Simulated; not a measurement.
The system is EuFe2As2.

```
CELL_PARAMETERS angstrom
0.00000 2.77730 6.02950
2.74915 0.00000 6.02950
2.74915 2.77730 0.00000
ATOMIC_POSITIONS crystal
Eu 0.00000 0.00000 0.00000
As 0.63680 0.63680 0.36320
As 0.36320 0.36320 0.63680
Fe 0.25000 0.25000 0.25000
Fe 0.75000 0.75000 0.75000
```

Alike in all runs: program unnamed; functional PBEsol; potentials or basis built-in PAW; cutoff 420 eV (not typed: the program's choice for these potentials); k mesh 7 × 7 × 7; occupations fermi-dirac, width 0.05 eV.

Starts and where they ended:

| start | free energy over the lowest (meV/atom) | net moment (μB) | site or absolute moments (μB) | gap |
| --- | --- | --- | --- | --- |
| collinear spin, antiferromagnetic start of up to 7 μB | 0.0 | 7.02 | Eu +6.76; As -0.02; Fe -1.52, +1.58 | none (metal or under the smearing width) |
| collinear spin, ferromagnetic start of up to 8.5 μB | 0.0 | 7.02 | Eu +6.76; As -0.02; Fe +1.58, -1.52 | none (metal or under the smearing width) |
| collinear spin, random start of up to 1.26 μB | 0.0 | -7.02 | Eu -6.76; As +0.02; Fe +1.52, -1.58 | none (metal or under the smearing width) |
| collinear spin, ferrimagnetic start of up to 7 μB | 0.0 | 7.02 | Eu +6.76; As -0.02; Fe -1.52, +1.58 | none (metal or under the smearing width) |
| collinear spin, ferromagnetic start of up to 7 μB | 7.3 | 8.30 | Eu +6.76; As -0.05; Fe +0.70 | none (metal or under the smearing width) |
| no spin polarisation | 1390.2 | - | - | none (metal or under the smearing width) |

The spin-polarised runs without a constraint all converged, yet they end up to 7 meV/atom apart: a converged run can sit in a state that isn't the lowest. Allowing spin polarisation gains 1390 meV/atom. A still lower state may exist.

Caveats: without U or exact exchange the f levels are misplaced, which can close gaps and shift moments and volumes; spin-orbit coupling is left out, which moves the levels of the heavy elements (some runs); the starting moments weren't kept (some runs); forces of over 1 eV/Å show positions far from the minimum, so gaps and moduli don't describe the material at rest (some runs).

Cost: 6 timed runs behind this (PBEsol single point; inputs of 5 atoms) needed 11 s to 4.3 min of wall time each (median 1.8 min), on 2 threads of Arm Neoverse V2. Launch command: `dft run input.yaml --threads 2 --pin off --max-ram 5632MiB --backend cpu --events-out ev --progress --plain --runs-dir out`. The hosts were shared, and the program was a development build.
